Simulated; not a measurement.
# Equilibrium volume of Sb by functional

```cif
data_structure
_symmetry_space_group_name_H-M 'Pm-3m'
_symmetry_Int_Tables_number 221
_cell_length_a 3.0833
_cell_length_b 3.0833
_cell_length_c 3.0833
_cell_angle_alpha 90.000
_cell_angle_beta 90.000
_cell_angle_gamma 90.000
_cell_volume 29.31
loop_
_atom_site_label
_atom_site_type_symbol
_atom_site_symmetry_multiplicity
_atom_site_Wyckoff_symbol
_atom_site_fract_x
_atom_site_fract_y
_atom_site_fract_z
_atom_site_occupancy
Sb1 Sb 1 a 0.00000 0.00000 0.00000 1
```

The runs use the primitive cell with vectors (3.083, 0.000, 0.000), (0.000, 3.083, 0.000), (0.000, 0.000, 3.083) Å, to which the k mesh refers.

Structure from Materials Project entry mp-133 (possibly hypothetical), not relaxed further.

No spin–orbit coupling, which matters for the heavy atoms here.

All-electron LAPW, scalar-relativistic.

Sampling and basis: a Γ-centred 12×12×12 k mesh, Fermi–Dirac smearing of 0.05 eV, basis error target 0.5 meV/atom, no spin polarisation.

With PBEsol, a Birch–Murnaghan fit over five volumes gives V0 = 28.70 Å³/atom, B0 = 60.1 GPa and B0′ = 4.32. At the listed cell (29.31 Å³/atom) the functionals give these pressures:

```
functional  P (GPa)
    PBEsol    -1.21
       LDA    -2.35
    r²SCAN     0.20
       PBE     1.52
```

(1) Taking the stiffness at this cell, B = B0 + B0′P = 54.9 GPa, to hold for all functionals, estimate each one's zero-pressure volume for this shape.

(2) A second LDA run at V/V(cell) = 0.96 gives 0.00 GPa. Use both LDA points to improve its estimate.

## Answers

(1) Murnaghan's form from the cell, V0 = V (1 − B0′P/B)^(−1/B0′), gives LDA 28.18, r²SCAN 29.42, PBE 30.19 Å³/atom, against 28.70 for PBEsol; in length, LDA -0.6 %, r²SCAN +0.8 %, PBE +1.7 % from PBEsol. Each functional's own stiffness differs, by 20 to 30 % at times, and the shifts of volume are uncertain by as much.

(2) The mean modulus over that step is −ΔP/Δln V = 58 GPa. A Murnaghan curve with the same B0′ through both points has B0 = 63 GPa and V0 = 28.14 Å³/atom, which replaces the first estimate of 28.18.

Time and hardware: 9 timed runs behind this took 4.6 to 9.7 s of wall time each (median 7.1 s), on one thread of Intel Xeon 6975P-C (Granite Rapids), where recorded. Some hosts were shared, so the times are rough. The program was a development build.
